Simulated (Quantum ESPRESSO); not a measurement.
A calculation with Quantum ESPRESSO 7.5 of PrTe (ASE script, Cartesian positions):

File run.py:

```python
import numpy as np
from ase.calculators.espresso import Espresso, EspressoProfile
from ase.io import read

atoms = read('PrTe.xyz')
atoms.set_initial_magnetic_moments([2.0, 0.0])

input_data = {
    'control': {'calculation': 'scf', 'prefix': 'pwscf', 'outdir': './tmp', 'tprnfor': True, 'tstress': True, 'disk_io': 'nowf'},
    'system': {'ecutwfc': 55.0, 'ecutrho': 440.0, 'nbnd': 19, 'occupations': 'smearing', 'smearing': 'fd', 'degauss': 0.00367493, 'nspin': 2},
    'electrons': {'conv_thr': 4e-10, 'electron_maxstep': 120, 'mixing_beta': 0.3},
}
pseudopotentials = {'Pr': 'Pr.paw.z_13.atompaw.wentzcovitch.v1.2.upf', 'Te': 'Te_pbe_v1.uspp.F.UPF'}
profile = EspressoProfile(command='pw.x', pseudo_dir='pseudo')
dft = Espresso(profile=profile, input_data=input_data, pseudopotentials=pseudopotentials, kpts=(7, 7, 7), koffset=(0, 0, 0))
atoms.calc = dft

print(f'energy {atoms.get_potential_energy():.8f} eV')
print('forces (eV/A)')
print(np.round(atoms.get_forces(), 6))
print('stress (eV/A^3, Voigt)')
print(np.round(atoms.get_stress(), 8))
print(f'Fermi level {dft.get_fermi_level():.4f} eV')
```

Contents of PrTe.xyz:

```xyz
2
Lattice="0.0000000000 3.1586000000 3.1586000000 3.1586000000 0.0000000000 3.1586000000 3.1586000000 3.1586000000 0.0000000000" Properties=species:S:1:pos:R:3 pbc="T T T"
Pr     0.0000000000      0.0000000000      0.0000000000
Te     3.1586000000      3.1586000000      3.1586000000
```

Potentials or basis: SSSP 1.3 efficiency PBE.

Run with:

```bash
$ OMP_NUM_THREADS=1 python run.py
```

**Question.** Write the same calculation in another form: native input, structure typed inline.

**Answer.** As run:

The input pw.in:

```
&CONTROL
  calculation = 'scf'
  prefix = 'pwscf'
  outdir = './tmp'
  pseudo_dir = './pseudo'
  tprnfor = .true.
  tstress = .true.
  disk_io = 'low'
/
&SYSTEM
  ibrav = 0
  nat = 2
  ntyp = 2
  ecutwfc = 55
  ecutrho = 440
  nbnd = 19
  occupations = 'smearing'
  smearing = 'fd'
  degauss = 0.00367493
  nspin = 2
  starting_magnetization(1) = 0.1538
  starting_magnetization(2) = 0
/
&ELECTRONS
  conv_thr = 4d-10
  electron_maxstep = 120
  mixing_beta = 0.3
/
ATOMIC_SPECIES
Pr   140.9077 Pr.paw.z_13.atompaw.wentzcovitch.v1.2.upf
Te   127.6000 Te_pbe_v1.uspp.F.UPF
CELL_PARAMETERS angstrom
   0.0000000000    3.1586000000    3.1586000000
   3.1586000000    0.0000000000    3.1586000000
   3.1586000000    3.1586000000    0.0000000000
ATOMIC_POSITIONS crystal
Pr     0.0000000000    0.0000000000    0.0000000000
Te     0.5000000000    0.5000000000    0.5000000000
K_POINTS automatic
7 7 7 0 0 0
```

File pp_density.in:

```
&INPUTPP
  prefix = 'pwscf'
  outdir = './tmp'
  filplot = 'density.dat'
  plot_num = 0
/
&PLOT
  nfile = 1
  filepp(1) = 'density.dat'
  iflag = 3
  output_format = 6
  fileout = 'density.cube'
/
```

Contents of pp_potential.in:

```
&INPUTPP
  prefix = 'pwscf'
  outdir = './tmp'
  filplot = 'potential.dat'
  plot_num = 11
/
&PLOT
  nfile = 1
  filepp(1) = 'potential.dat'
  iflag = 3
  output_format = 6
  fileout = 'potential.cube'
/
```

The input pp_spin.in:

```
&INPUTPP
  prefix = 'pwscf'
  outdir = './tmp'
  filplot = 'spin.dat'
  plot_num = 6
/
&PLOT
  nfile = 1
  filepp(1) = 'spin.dat'
  iflag = 3
  output_format = 6
  fileout = 'spin.cube'
/
```

Potentials or basis: SSSP 1.3 efficiency PBE.

The run is started by

```bash
$ OMP_NUM_THREADS=1 pw.x -in pw.in > pw.out
$ OMP_NUM_THREADS=1 pp.x -in pp_density.in > pp_density.out
$ OMP_NUM_THREADS=1 pp.x -in pp_potential.in > pp_potential.out
$ OMP_NUM_THREADS=1 pp.x -in pp_spin.in > pp_spin.out
```

Both were run:

|  | ASE script, Cartesian positions | native input, structure typed inline |
| --- | --- | --- |
| Pressure | 1.8 GPa | 1.8 GPa |
| Band gap on the k mesh | none (metal or under the smearing width) | none (metal or under the smearing width) |
| Net moment | 2.55 μB per cell | 2.55 μB per cell |
| Absolute moment | 2.62 μB per cell | 2.62 μB per cell |
| Site moments | Pr +2.31; Te -0.04 μB | Pr +2.31; Te -0.04 μB |
| Valence electrons inside the program's atomic spheres | Pr 10.61; Te 4.48 | Pr 10.61; Te 4.48 |

Keys that steer only the numerical path or the files written may differ.

Caveat: the magnetic or orbital state may not be the lowest; spin-orbit coupling is left out, which moves the levels of the heavy elements; without U or exact exchange the f levels are misplaced, which can close gaps and shift moments and volumes.

Run times: of two timed runs behind this (PBE single point; inputs of 2 atoms), the shorter needed 2.9 min of wall time and the longer 3.1 min, on one thread of Arm Neoverse V1. The hosts were shared with other jobs, which can slow a run.
